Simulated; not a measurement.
**Turning moments in GdAl3Pd2**

The cell (6 atoms) is GdAl3Pd2 as an experimental structure (space group P6/mmm). Source: COD entry 1523411, which need not be the ambient phase.

```yaml
crystal:
  lattice:
    - [5.39240, 0.00000, 0.00000]
    - [-2.69620, 4.66996, 0.00000]
    - [0.00000, 0.00000, 4.19410]
  atoms:
    - { symbol: Gd, position: [0.00000, 0.00000, 0.00000] }
    - { symbol: Pd, position: [0.33333, 0.66667, 0.00000] }
    - { symbol: Pd, position: [0.66667, 0.33333, 0.00000] }
    - { symbol: Al, position: [0.50000, 0.00000, 0.50000] }
    - { symbol: Al, position: [0.50000, 0.50000, 0.50000] }
    - { symbol: Al, position: [0.00000, 0.50000, 0.50000] }
```

Atoms are numbered from 1 in the order listed.

These are results of DFT, PBE, PAW, plane waves, scalar-relativistic, not measurements.

```yaml
Plane-wave_cutoff: 420 eV
k-point_mesh: 3×3×4 (Γ-centred)
Occupations: Fermi–Dirac smearing, 0.05 eV
Valence_electrons: 63
```

Moments by site are taken inside atomic spheres; the rest lies between them.

With one magnetic atom in the cell its copies can only be parallel; orders in a larger cell may lie lower.

Spins are non-collinear (locally collinear form of the functional); moments are vectors (x, y, z) in μB. Without spin–orbit coupling a common rotation of all moments costs nothing, so only their relative directions matter.

With 10 runs in all, an end need not be the lowest state of the cell.

Launched as:
```sh
dft run input.yaml --threads 4 --pin off --max-ram 9216MiB --backend cpu --events-out ev --progress --plain --runs-dir out
```

Machine: 4 threads of Arm Neoverse V2, with other jobs on the host.

A converged run took 13 to 26 s.

```tsv
starting vectors	settings	outcome	final moments	F − F(lowest) (meV/atom)
Gd1 (0.00, 0.00, 7.00), Pd2 (0.00, 0.00, 1.00), Pd3 (0.00, 0.00, 1.00)	parallel moments along z	converged in 21 iterations	Gd1 (0.00, 0.00, 7.00) μB, no gap	0.0
Gd1 (0.00, 0.00, 7.00), Pd2 (0.00, 0.00, -1.00), Pd3 (0.00, 0.00, -1.00)	opposed moments +-- along z	converged in 21 iterations	Gd1 (0.00, 0.00, 7.00) μB, no gap	0.0
Gd1 (7.00, 0.00, 0.00), Pd2 (-0.50, 0.87, 0.00), Pd3 (-0.50, -0.87, 0.00)	flat spiral with wave vector (1 0 0) of the cell	converged in 22 iterations	Gd1 (7.00, 0.00, 0.00) μB, no gap	0.0
Gd1 (-6.29, 1.82, 2.49), Pd2 (-0.97, -0.24, 0.06), Pd3 (-0.48, 0.32, -0.82)	moments in random directions	converged in 23 iterations	Gd1 (-6.29, 1.82, 2.48) μB, no gap	0.0
Gd1 (1.22, 0.00, 6.89), Pd2 (0.17, 0.00, -0.98), Pd3 (0.17, 0.00, -0.98)	moments +-- canted by 10 degrees	converged in 24 iterations	Gd1 (1.22, 0.00, 6.90) μB, no gap	0.0
Gd1 (-5.77, 3.86, 0.92), Pd2 (0.86, -0.28, 0.44), Pd3 (-0.44, 0.89, 0.08)	moments in random directions	converged in 24 iterations	Gd1 (-5.77, 3.86, 0.92) μB, no gap	0.0
Gd1 (0.00, 0.00, 7.00), Pd2 (0.00, 0.00, 1.00), Pd3 (0.00, 0.00, -1.00)	opposed moments ++- along z	converged in 22 iterations	Gd1 (0.00, 0.00, 7.00) μB, no gap	0.0
Gd1 (0.00, 0.00, 7.00), Pd2 (0.00, 0.00, -1.00), Pd3 (0.00, 0.00, 1.00)	opposed moments +-+ along z	converged in 22 iterations	Gd1 (0.00, 0.00, 7.00) μB, no gap	0.0
Gd1 (5.36, 0.00, 4.50), Pd2 (-0.77, 0.00, 0.64), Pd3 (0.77, 0.00, 0.64)	parallel moments fanned out by 50 degrees	converged in 24 iterations	Gd1 (5.36, 0.00, 4.51) μB, no gap	0.0
Gd1 (-1.51, -1.42, 6.69), Pd2 (-0.67, 0.31, -0.68), Pd3 (-0.18, -0.14, 0.97)	moments in random directions, preconditioner LDOS	converged in 23 iterations	Gd1 (-1.53, -1.41, 6.69) μB, no gap	0.0
```

All converged runs end at the same energy, within 0.2 meV/atom.
